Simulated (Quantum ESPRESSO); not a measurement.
## ScCu under changes of volume

One of the cells (17.259 Å³/atom); the others are scaled copies at fixed shape and fractional positions:

```
Cu Sc
1.0
     3.25600    0.00000    0.00000
     0.00000    3.25600    0.00000
     0.00000    0.00000    3.25600
Cu Sc
1 1
Direct
  0.00000 0.00000 0.00000
  0.50000 0.50000 0.50000
```

- Program: Quantum ESPRESSO 7.5
- Functional: PBE
- Potentials or basis: SSSP 1.3 efficiency PBE
- Cutoff: 816 eV
- Density cutoff: 5987 eV
- k mesh: 8 × 8 × 8
- Occupations: fermi-dirac, width 0.05 eV
- Spin: no spin polarisation

| volume (Å³/atom) | energy over the lowest point (meV/atom) | pressure (GPa) |
| --- | --- | --- |
| 16.224 | ? | ? |
| 16.569 | 9.74 | 4.3 |
| 16.914 | 2.72 | 2.2 |
| 17.259 | 0.00 | 0.3 |
| 17.604 | 1.16 | -1.4 |
| 17.950 | 5.83 | -3.0 |
| 18.295 | 13.66 | -4.3 |

Task: What does the run at 16.224 Å³/atom give?

Result: Energy over the lowest point 21.52 meV/atom; pressure 6.6 GPa.

Worked out: A Birch-Murnaghan fit of order 3 (a polynomial in V^(-2/3)) to the other rows has its minimum at 17.32 Å³/atom with B0 = V·E''(V) = 89 GPa and B' = 4.1. It gives 21.52 meV/atom at 16.224 Å³/atom, against the run's 21.52, and -dE/dV = 6.7 GPa, against 6.6.

Energies are extrapolated to zero smearing.

Cost: 7 timed runs behind this (PBE single point; inputs of 2 atoms) took 19 to 24 s of wall time each (median 21 s), on one thread of Arm Neoverse V1. Launch command: `OMP_NUM_THREADS=1 pw.x -in pw.in > pw.out`. The hosts were shared with other jobs, which can slow a run.
